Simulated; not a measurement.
**Does relaxation matter for the field gradients of Li₃BN₂?**

Start: a computed structure from the Materials Project (it need not be an observed phase).

```cif
data_Li3BN2
_symmetry_space_group_name_H-M 'I4_1/amd:1'
_symmetry_Int_Tables_number 141
_cell_length_a 6.6323
_cell_length_b 6.6323
_cell_length_c 10.3694
_cell_angle_alpha 90.000
_cell_angle_beta 90.000
_cell_angle_gamma 90.000
loop_
_atom_site_label
_atom_site_type_symbol
_atom_site_symmetry_multiplicity
_atom_site_Wyckoff_symbol
_atom_site_fract_x
_atom_site_fract_y
_atom_site_fract_z
Li1 Li 8 e 0.0000 0.0000 0.6262
Li5 Li 16 g 0.2758 0.2758 0.5000
B B 8 e 0.0000 0.0000 0.8530
N N 16 h 0.5000 0.7030 0.3484
```

One atom of each set is listed; the run and its k-mesh use a cell of 24 atoms with edges of 6.99, 6.99, 6.99 Å.

Level of theory: DFT, PBE, plane waves and PAW, scalar-relativistic, 420 eV cutoff, Γ-centred 6×6×6 k-points, Fermi–Dirac smearing 0.02 eV.

The largest force at the start is 0.11 eV/Å. Relaxing the ions at fixed cell moves them by 0.006 Å at most (atom 3, Li) and 0.003 Å rms.

```json
{"site": "Li1", "moved (Å)": "0.006", "first shell before": "2 N at 1.99 Å, angle 163°", "first shell after": "2 N at 1.99 Å, angle 164°", "V_zz before (10²¹ V/m²)": "-0.49", "η before": "0.07"}
{"site": "Li5", "moved (Å)": "0.002", "first shell before": "4 N at 2.10–2.17 Å", "first shell after": "4 N at 2.10–2.17 Å", "V_zz before (10²¹ V/m²)": "-0.047", "η before": "0.47"}
{"site": "B", "moved (Å)": "0.000", "first shell before": "2 N at 1.35 Å, angle 176°", "first shell after": "2 N at 1.35 Å, angle 176°", "V_zz before (10²¹ V/m²)": "-3.33", "η before": "0.02"}
{"site": "N", "moved (Å)": "0.002", "first shell before": "1 B at 1.35 Å, 5 Li at 1.99–2.17 Å; also 1 Li at 2.67 Å", "first shell after": "1 B at 1.35 Å, 5 Li at 1.99–2.17 Å; also 1 Li at 2.68 Å", "V_zz before (10²¹ V/m²)": "1.03", "η before": "0.10"}
```

(1) How do the gradients change?

Answers

(1) 

```json
{"site": "Li1", "V_zz after": "-0.49", "η after": "0.07", "change of V_zz": "0.00"}
{"site": "Li5", "V_zz after": "-0.048", "η after": "0.46", "change of V_zz": "0.00"}
{"site": "B", "V_zz after": "-3.33", "η after": "0.02", "change of V_zz": "0.00"}
{"site": "N", "V_zz after": "1.01", "η after": "0.05", "change of V_zz": "-0.02"}
```

No V_zz moves by more than 0.02. In per cent, |V_zz| changes by 0 on B, -2 on N (all sites that start above 0.5).

With these PAW files V_zz is typically within 2 to 3 % of all-electron values, but misses above 10 % occur on Li.

Run times: of two timed runs behind this (inputs of 24 atoms), the shorter took 36 s of wall time and the longer 65 s, on one thread of Arm Neoverse V2. Launch command: `dft run input.yaml --threads 1 --pin off --max-ram 2560MiB --backend cpu --events-out ev --progress --plain --runs-dir out`. The hosts were shared with other jobs. The program was a development build.
